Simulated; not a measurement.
Property card for Ta2Si

Theory: DFT PBE, scalar-relativistic, plane waves, PAW.

Plane waves to 420 eV, a k mesh through Γ of 10×10×10 on the computed 6-atom cell and Gaussian smearing (0.10 eV); no spin polarisation.

The structure is relaxed at this level of theory with its symmetry kept. Whether it is the stable form of this composition wasn't checked.

It takes space group I4/mcm (No. 140, tetragonal). Conventional cell: a = 6.193 Å, b = 6.193 Å, c = 5.083 Å, α = 90.00°, β = 90.00°, γ = 90.00°. Ta (site symmetry m2m) is surrounded by 4 Si at 2.64 Å and 3 Ta at 2.86 to 2.96 Å. Around Si (site symmetry 422) lie 2 Si at 2.54 Å and 8 Ta at 2.64 Å.

```json
{
  "Volume per atom": "16.24 Å³",
  "Formation energy from the elements' standard states (uncorrected)": "-0.562 eV/atom",
  "Kohn–Sham band gap": "none (metal)",
  "Density of states at the Fermi level": "2.72 states/eV per cell",
  "Löwdin character within 0.5 eV of the Fermi level": "Ta 5d 86 %, unprojected 6 %",
  "Bulk modulus": "215 GPa",
  "Its pressure derivative": "4.1",
  "Bader charges (e)": "Ta (4 in the cell) 0.61, Si (2 in the cell) -1.22"
}
```

Spin-orbit coupling is left out, which matters for the bands of heavy elements.

Time and hardware: 9 of the runs behind this took 1.4 s to 2.6 min of wall time each (median 2.4 min), on 1 to 2 threads of various AMD EPYC, Arm Neoverse and Intel Xeon processors (where recorded). Some hosts were shared, and the program was a development build.
